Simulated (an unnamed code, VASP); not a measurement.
## TiH in VASP and in the unnamed code

```
Ti H
1.0
     2.90766    0.00000    0.00000
     0.00000    2.90766    0.00000
     0.00000    0.00000    4.50640
Ti H
2 2
Direct
  0.00000 0.50000 0.00000
  0.50000 0.00000 0.50000
  0.00000 0.00000 0.75000
  0.00000 0.00000 0.25000
```

Change from the starting cell: volume scaled by 0.96.

Alike in both runs: task single point; functional PBE; k mesh 9 × 9 × 6; occupations fermi-dirac, width 0.05 eV; no spin polarisation.

|  | VASP | unnamed code |
| --- | --- | --- |
| version | VASP 6.6.1 | unnamed code |
| potentials or method | VASP PAW PBE potentials, release 64 (Ti_sv, H) | unnamed-code PAW |
| plane-wave cutoff (eV) | 520 | 420 |
| valence electrons in the cell | 26 | 26 |

```tsv
	VASP	unnamed code	unnamed code less VASP
gap on the k mesh at the Fermi level (eV)	none	none	-
pressure (GPa)	6.8	6.9	+0.09
largest component of the traceless stress (GPa)	1.12	1.11	-0.014
```

A gap of «none» marks a metal or a gap that the smearing closes.

How long it took:

|  | VASP | unnamed code |
| --- | --- | --- |
| wall time | not given | 0.92 s |
| run on | 1 core | 2 threads |
| processor | Intel Xeon 6975P-C (Granite Rapids) | Intel Xeon Platinum 8375C (Ice Lake) |
| launch command | `mpirun -np 1 vasp_std > vasp.out` | `dft run input.yaml --threads 2 --pin off --max-ram 5120MiB --backend cpu --events-out ev --progress --plain --runs-dir out` |

Each time is that of a single run on a host shared with other jobs, which can slow it. A time includes anything else that the run computed. The unnamed code was a development build. These times show the scale of the cost.
